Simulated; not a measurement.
# Substitutions in Rb

All numbers below come from DFT PBEsol, scalar-relativistic, plane waves, PAW. Settings: 420 eV cutoff, 10×10×10 k-mesh, Gaussian smearing of 0.10 eV, no spin polarisation.

Starting point, cell and atoms relaxed:

```xyz
1
Lattice="-2.7859 2.7859 2.7859 2.7859 -2.7859 2.7859 2.7859 2.7859 -2.7859" Properties=species:S:1:pos:R:3 pbc="T T T"
Rb    0.0000    0.0000    0.0000
```

Each substitution replaces an element on all its sites; cell and atoms are then relaxed within the symmetry of the start. The crystals needn't be the stable forms of their compositions. Lengths are those of the primitive cell. Mesh and smearing follow each crystal's size and gap, and all runs are without spin polarisation.

Spin-orbit coupling is left out, which matters for the bands and energies of heavy elements.

Give the relaxed structure after Rb→Na.

```xyz
1
Lattice="-2.0882 2.0882 2.0882 2.0882 -2.0882 2.0882 2.0882 2.0882 -2.0882" Properties=species:S:1:pos:R:3 pbc="T T T"
Na    0.0000    0.0000    0.0000
```
It takes space group Im-3m (No. 229, cubic). Conventional cell: a = 4.176 Å, b = 4.176 Å, c = 4.176 Å, α = 90.00°, β = 90.00°, γ = 90.00°. Na (site symmetry m-3m) has 8 Na at 3.62 Å as nearest neighbours.

Give the relaxed structure after Rb→K.

```xyz
1
Lattice="-2.6302 2.6302 2.6302 2.6302 -2.6302 2.6302 2.6302 2.6302 -2.6302" Properties=species:S:1:pos:R:3 pbc="T T T"
K     0.0000    0.0000    0.0000
```
It takes space group Im-3m (No. 229, cubic). Conventional cell: a = 5.260 Å, b = 5.260 Å, c = 5.260 Å, α = 90.00°, β = 90.00°, γ = 90.00°.

Cost: 6 of the runs behind this (PBEsol cell relaxation) took 3.2 to 6.3 s of wall time each (median 4.6 s), on 1 to 4 threads of Arm Neoverse V1 or Intel Xeon Platinum 8259CL (Skylake/Cascade Lake). Launch command of the longest: `dft run input.yaml --threads 1 --pin off --max-ram 2560MiB --backend cpu --events-out ev --progress --plain --runs-dir out`. The hosts were shared with other jobs. The program was a development build.
